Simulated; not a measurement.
# What a change of settings does to a run on Hf

The cell is COD entry 9008501, as deposited and not checked against the literature; nothing was relaxed. The listed cell was then made from it by scaling, straining or moving an atom.

First run: DFT, PBE, all-electron LAPW, scalar-relativistic.

Command: `dft run input.yaml --threads 1 --pin off --max-ram 2048MiB --backend cpu --events-out ev --progress --plain --runs-dir out` The run took 39 s on 1 thread of Arm Neoverse V1, with other jobs on the host, peak memory 0.47 GiB.

```yaml
crystal:
  lattice:
    - [3.1808339174, 0.0, 0.0]
    - [-1.5904169587, 2.7546829777, 0.0]
    - [0.0, 0.0, 5.108378]
  atoms:
    - { symbol: Hf, position: [0.3333333333, 0.6666666667, 0.25] }
    - { symbol: Hf, position: [0.6666666667, 0.3333333333, 0.75] }
kpoints:
  mp_grid: { grid: [13, 13, 7] }
scf:
  occupations: { method: fermi_dirac, width: 0.05 }
hamiltonian:
  xc: pbe
  pseudopotentials: { kind: all_electron, lapw: { basis_error: 0.0005 } }
output:
  forces: true
  stress: true
  eigenvalues: true
```

Result: converged; pressure 0.76 GPa; no gap on the k mesh; 9 SCF iterations.

Spin–orbit coupling is left out, though it moves levels of the heavy atoms by tenths of an eV or more.

The input is then changed:

```diff
@@ -8,5 +8,5 @@
     - { symbol: Hf, position: [0.6666666667, 0.3333333333, 0.75] }
 kpoints:
-  mp_grid: { grid: [13, 13, 7] }
+  mp_grid: { grid: [10, 10, 6] }
 scf:
   occupations: { method: fermi_dirac, width: 0.05 }
```

Q: What does the second run give?

A: It converged; energy at zero smearing +1.2 meV/atom from the first run; pressure 0.79 GPa; no gap on the k mesh; 9 SCF iterations.

The results part of its log:

```
SCF 1 converged in 9 iterations: F = -820500.491434 eV  dr2 = 6.14e-8
SCF converged after 9 iterations
Free energy (F): -820500.491434 eV
Harris-Foulkes:  -820500.491434 eV  (|F-HF|=1.79e-8)
Internal energy: -820500.476958 eV  (E = F + TS)
E sigma→0 (E₀):  -820500.484196 eV
Entropy (-TS):   -0.014476 eV (-7.238 meV/atom)
Fermi energy:    20.193045 eV
--- Per-component energies (eV) ---
  E_band       = -3533.841364
  E_kinetic    = 912958.730090
  E_xc         = -16830.336954
  E_electrostatic = -1716628.870095  (all electrons and nuclei)
  E_smearing   = -0.014476  (= −TS)
  E_closure    = 0.000000  (closes the sum)
  E_atoms      = -820485.842060  (free atoms, spherical and without spin; not in F)
  Σ components = -820500.491434   (vs F -820500.491434, Δ=0.00e0)
  Basis errors (estimates in eV, not in F): energy 1.1e-4 per atom: plane waves 9.1e-5 (4.6e-5 summed), levels above the bands 3.0e-70, relativity 3.5e-8, radial functions 2.2e-5, core shells 1.5e-7; eigenvalues (radial functions only) 5.5e-7; not estimated: angular momenta, meshes, grids; target (lapw.basis_error) 5.0e-4; muffin-tin radii Hf 1.573 Å
--- Forces (eV/Å), atoms counted from 1 ---
  atom   1  Hf     0.00000000    -0.00000000     0.00000000
  atom   2  Hf     0.00000000     0.00000000     0.00000000
  max |Σ_I F_I| component: 7.40e-17 eV/Å
--- Stress (GPa, compression-positive) ---
        1.437919      -0.000000       0.000000
       -0.000000       1.437919       0.000000
        0.000000       0.000000      -0.513453
  P = ⅓ Tr σ = 0.7875 GPa (7.875 kbar)
--- Band table (eV; the first three rows and the last of 56) ---
  k-point 0: bands = ["-181.1241", "-181.1241", "-181.1241", "-181.1241", "-181.1187", "-181.1187", "-181.0999", "-181.0999", "-181.0999", "-181.0999", "-41.7013", "-41.6345", "-10.8238", "-10.0859", "-10.0859", "-9.9827", "-9.9675", "-9.9675", "8.3320", "8.3581", "8.3640", "8.3640", "8.3646", "8.3685", "8.3685", "8.3761", "8.3761", "8.3852", "8.4054", "8.4054", "8.4429", "8.4461", "12.8370", "16.4628", "20.7241", "21.4170", "21.4170", "21.5232", "22.1998", "22.1998", "22.9672", "22.9672", "25.5720", "25.5720"]
  k-point 1: bands = ["-181.1241", "-181.1241", "-181.1241", "-181.1241", "-181.1187", "-181.1187", "-181.0999", "-181.0999", "-181.0999", "-181.0999", "-41.6969", "-41.6390", "-10.7708", "-10.0780", "-10.0780", "-10.0428", "-9.9755", "-9.9755", "8.3324", "8.3545", "8.3545", "8.3604", "8.3614", "8.3696", "8.3696", "8.3815", "8.3815", "8.3852", "8.4088", "8.4088", "8.4431", "8.4458", "13.0849", "16.3116", "20.4259", "21.3087", "21.3087", "21.3145", "22.0158", "22.0158", "23.3359", "23.3359", "25.6401", "25.6401"]
  k-point 2: bands = ["-181.1241", "-181.1241", "-181.1241", "-181.1241", "-181.1187", "-181.1187", "-181.0999", "-181.0999", "-181.0999", "-181.0999", "-41.6847", "-41.6513", "-10.6239", "-10.2040", "-10.0565", "-10.0565", "-9.9973", "-9.9973", "8.3352", "8.3491", "8.3491", "8.3511", "8.3585", "8.3585", "8.3691", "8.3830", "8.3963", "8.3963", "8.4114", "8.4114", "8.4437", "8.4453", "13.7806", "15.7356", "20.1037", "20.8064", "21.2204", "21.2204", "21.6420", "21.6420", "24.1441", "24.1441", "25.5551", "25.5551"]
  k-point 55: bands = ["-181.1241", "-181.1241", "-181.1241", "-181.1241", "-181.1187", "-181.1187", "-181.0999", "-181.0999", "-181.0999", "-181.0999", "-41.6255", "-41.6255", "-10.6389", "-10.6389", "-10.4134", "-10.4134", "-10.1207", "-10.1207", "8.3605", "8.3605", "8.3660", "8.3660", "8.3740", "8.3740", "8.3795", "8.3795", "8.3831", "8.3831", "8.3880", "8.3880", "8.4229", "8.4229", "18.1308", "18.1308", "19.0969", "19.0969", "19.9947", "19.9947", "22.6272", "22.6272", "25.5239", "25.5239", "28.3651", "28.3651"]
```
